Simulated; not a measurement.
Zn: a jump of H

The calculation used an electronic-structure code, DFT PBE, scalar-relativistic, plane waves, PAW. (420 eV cutoff, 4×4×4 k-mesh, shifted by half a step, Gaussian smearing of 0.10 eV, no spin polarisation)

Host crystal, relaxed:

```yaml
crystal:
  lattice:
    - [0.00000, 1.96440, 1.96440]
    - [1.96440, 0.00000, 1.96440]
    - [1.96440, 1.96440, 0.00000]
  atoms:
    - { symbol: Zn, position: [0.00000, 0.00000, 0.00000] }
```

In a supercell of 16 host sites, interstitial H hops to an equivalent place, moving 1.95 Å between the relaxed ends. Climbing-image nudged elastic band at fixed cell with images 0 (start) to 6 (end), the path measured over all atoms, converged to 0.05 eV/Å; the order of the saddle wasn't checked, and the small cell leaves errors of about a tenth of an eV. Zero-point motion and tunnelling, which matter for H, are left out. At the top the atom squeezes straight between two others, where symmetry can hold a band on a ridge, so a bent path, such as one by way of a neighbouring hole, may have a much lower barrier.

Supercell rows in host cell vectors: -1 -1 -1; 3 -1 -1; -1 -1 3. H was set at (0.500, 0.500, 0.500) of the host cell.

At the relaxed start H has 4 Zn at 1.85 Å.

Q: What barrier does the band give, and what surrounds the atom at the top?

A: 0.22 eV at image 3, where H has 2 Zn at 1.70 Å.

Cost: 1 run of about 26 core-minutes, on AMD EPYC 9R14 (Zen 4) (shared hosts).